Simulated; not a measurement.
Geometry optimisation: input, command and trajectory.

```yaml
crystal:
  lattice:
    - [2.7258966415, 0.0, 0.0]
    - [0.0, 2.7258966415, 0.0]
    - [0.0, 0.0, 3.643]
  atoms:
    - { symbol: Mn, position: [0.5, 0.5, 0.5], spin: 3.72 }
    - { symbol: Ir, position: [0.0, 0.0, 0.0] }
basis:
  ecutwfc: 500
kpoints:
  mp_grid: { grid: [16, 16, 12] }
hamiltonian:
  xc: r2scan
scf:
  occupations: { method: gaussian, width: 0.1 }
output:
  forces: true
  stress: true
  eigenvalues: true
  populations: true
magnetization:
  spin_polarized: true
relax:
  adjacent_minimum: "off"
  f_tol: 0.005
  max_steps: 80
  cell: { stress_tol: 0.05 }
```

```bash
dft run input.yaml --threads 1 --pin off --max-ram 2560MiB --backend cpu --events-out ev --progress --plain --runs-dir out
```

Computed with an electronic-structure code, DFT r2SCAN, scalar-relativistic, plane waves, PAW.

Of 11 frames 9 are shown, positions in Å and forces in eV/Å; the SCF threshold varies from step to step. Steps run on the plane waves of an earlier cell, with a Pulay correction in the pressure. The basis is chosen afresh for the last frame, the zero of the energies, and at times for earlier ones too; energy and pressure step there, also at an unchanged geometry.

```xyz
2
Lattice="2.7259 0.0000 0.0000 0.0000 2.7259 0.0000 0.0000 0.0000 3.6430" Properties=species:S:1:pos:R:3:forces:R:3 pbc="T T T" step=1 free_energy_over_end_meV_per_atom=121.10 pressure_GPa=5.07
Mn    1.3629    1.3629    1.8215    0.0000    0.0000    0.0000
Ir    0.0000    0.0000    0.0000    0.0000    0.0000    0.0000
2
Lattice="2.8257 0.0000 0.0000 0.0000 2.8257 0.0000 0.0000 0.0000 3.5025" Properties=species:S:1:pos:R:3:forces:R:3 pbc="T T T" step=2 free_energy_over_end_meV_per_atom=78.50 pressure_GPa=-1.16
Mn    1.4129    1.4129    1.7513    0.0000    0.0000    0.0000
Ir    0.0000    0.0000    0.0000    0.0000    0.0000    0.0000
2
Lattice="2.8956 0.0000 0.0000 0.0000 2.8956 0.0000 0.0000 0.0000 3.3250" Properties=species:S:1:pos:R:3:forces:R:3 pbc="T T T" step=3 free_energy_over_end_meV_per_atom=47.94 pressure_GPa=0.17
Mn    1.4478    1.4478    1.6625    0.0000    0.0000    0.0000
Ir    0.0000    0.0000    0.0000    0.0000    0.0000    0.0000
2
Lattice="2.9768 0.0000 0.0000 0.0000 2.9768 0.0000 0.0000 0.0000 3.1474" Properties=species:S:1:pos:R:3:forces:R:3 pbc="T T T" step=4 free_energy_over_end_meV_per_atom=8.85 pressure_GPa=-0.53
Mn    1.4884    1.4884    1.5737    0.0000    0.0000    0.0000
Ir    0.0000    0.0000    0.0000    0.0000    0.0000    0.0000
2
Lattice="3.0488 0.0000 0.0000 0.0000 3.0488 0.0000 0.0000 0.0000 2.9692" Properties=species:S:1:pos:R:3:forces:R:3 pbc="T T T" step=5 free_energy_over_end_meV_per_atom=3.21 pressure_GPa=1.74
Mn    1.5244    1.5244    1.4846    0.0000    0.0000    0.0000
Ir    0.0000    0.0000    0.0000    0.0000    0.0000    0.0000
2
Lattice="3.0295 0.0000 0.0000 0.0000 3.0295 0.0000 0.0000 0.0000 3.0289" Properties=species:S:1:pos:R:3:forces:R:3 pbc="T T T" step=7 free_energy_over_end_meV_per_atom=1.44 pressure_GPa=-0.05
Mn    1.5147    1.5147    1.5144    0.0000    0.0000    0.0000
Ir    0.0000    0.0000    0.0000    0.0000    0.0000    0.0000
2
Lattice="3.0288 0.0000 0.0000 0.0000 3.0288 0.0000 0.0000 0.0000 3.0297" Properties=species:S:1:pos:R:3:forces:R:3 pbc="T T T" step=8 free_energy_over_end_meV_per_atom=1.43 pressure_GPa=0.00
Mn    1.5144    1.5144    1.5148    0.0000    0.0000    0.0000
Ir    0.0000    0.0000    0.0000    0.0000    0.0000    0.0000
2
Lattice="3.0288 0.0000 0.0000 0.0000 3.0288 0.0000 0.0000 0.0000 3.0297" Properties=species:S:1:pos:R:3:forces:R:3 pbc="T T T" step=9 free_energy_over_end_meV_per_atom=0.00 pressure_GPa=0.00
Mn    1.5144    1.5144    1.5148    0.0000    0.0000    0.0000
Ir    0.0000    0.0000    0.0000    0.0000    0.0000    0.0000
2
Lattice="3.0303 0.0000 0.0000 0.0000 3.0303 0.0000 0.0000 0.0000 3.0268" Properties=species:S:1:pos:R:3:forces:R:3 pbc="T T T" step=11 free_energy_over_end_meV_per_atom=0.00 pressure_GPa=-0.01
Mn    1.5152    1.5152    1.5134    0.0000    0.0000    0.0000
Ir    0.0000    0.0000    0.0000    0.0000    0.0000    0.0000
```

It took 24 min on 1 thread of AMD EPYC (Zen 3), with other jobs on the host, peak memory 0.74 GiB.

The state reached may not be the lowest one. Spin-orbit coupling is left out, which matters for the bands of heavy elements. Only parallel moments were tried here.